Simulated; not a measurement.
Clean, relaxed (110) surface of Hf2Si, space group I4/mcm (No. 140) (top face towards +c; atoms held fixed, by place in the list: 1, 2, 3, 4):

```yaml
crystal:
  lattice:
    - [5.19315, 0.00000, 0.00000]
    - [-2.59658, 4.65542, 0.00000]
    - [0.00000, 0.00000, 23.38915]
  atoms:
    - { symbol: Hf, position: [0.25000, 0.50000, 0.36342] }
    - { symbol: Si, position: [0.75000, 0.00000, 0.40048] }
    - { symbol: Si, position: [0.25000, 0.00000, 0.40048] }
    - { symbol: Hf, position: [0.75000, 0.50000, 0.43754] }
    - { symbol: Hf, position: [0.09161, 0.18376, 0.49985] }
    - { symbol: Hf, position: [0.40839, 0.81624, 0.49985] }
    - { symbol: Hf, position: [0.75000, 0.50000, 0.56366] }
    - { symbol: Si, position: [0.25000, 0.00000, 0.59960] }
    - { symbol: Si, position: [0.75000, 0.00000, 0.59956] }
    - { symbol: Hf, position: [0.25000, 0.50000, 0.62685] }
```

Level of theory: DFT PBE, scalar-relativistic, plane waves, PAW. Cutoff 420 eV; k points 7×6×1 on the computed 10-atom cell (Γ-centred); Gaussian smearing, width 0.10 eV; no spin polarisation. The cell repeats along c with a dipole correction in the vacuum.

The adsorption energy is E(slab + adsorbate) − E(slab) − E(free adsorbate, spin-polarised where open-shell). With the adsorbate the cell is lengthened along c to keep the vacuum.

(1) Ag (atom) is put at the top (Hf) at (0.25, 0.50) site, one adsorbate per 24.2 Å². What structure does it relax to?

Each end is the local minimum or symmetric point that its start leads to. The slab is only 6.4 Å thick, so the energies aren't converged with thickness.

The adsorbed runs have no spin polarisation, so weakly bound open-shell ends lie too high.

Results:

(1) E_ads = -1.38 eV. Contacts: Ag–Hf 2.72 Å.

```yaml
crystal:
  lattice:
    - [5.19315, 0.00000, 0.00000]
    - [-2.59658, 4.65542, 0.00000]
    - [0.00000, 0.00000, 25.38915]
  atoms:
    - { symbol: Hf, position: [0.25000, 0.50000, 0.33479] }
    - { symbol: Si, position: [0.75000, 0.00000, 0.36893] }
    - { symbol: Si, position: [0.25000, 0.00000, 0.36893] }
    - { symbol: Hf, position: [0.75000, 0.50000, 0.40307] }
    - { symbol: Hf, position: [0.09172, 0.18338, 0.45968] }
    - { symbol: Hf, position: [0.40828, 0.81662, 0.45968] }
    - { symbol: Hf, position: [0.75000, 0.50000, 0.51948] }
    - { symbol: Si, position: [0.25000, 0.00000, 0.55178] }
    - { symbol: Si, position: [0.75000, 0.00000, 0.55172] }
    - { symbol: Hf, position: [0.25000, 0.50000, 0.58692] }
    - { symbol: Ag, position: [0.25000, 0.50000, 0.69391] }
```

Wall-clock times, where recorded: PBE single point, 40 s on one thread; PBE cell relaxation (6 atoms), 2 min on 2 threads; PBE relaxation (2 runs, 10 to 11 atoms), 11 to 30 min each on one thread. They ran on various Arm Neoverse and Intel Xeon processors (where recorded). Launch command of the longest: `dft run input.yaml --threads 1 --pin off --max-ram 2560MiB --backend cpu --events-out ev --progress --plain --runs-dir out`. The times give a sense of scale, and aren't a controlled comparison. Some hosts were shared, and the program was a development build.
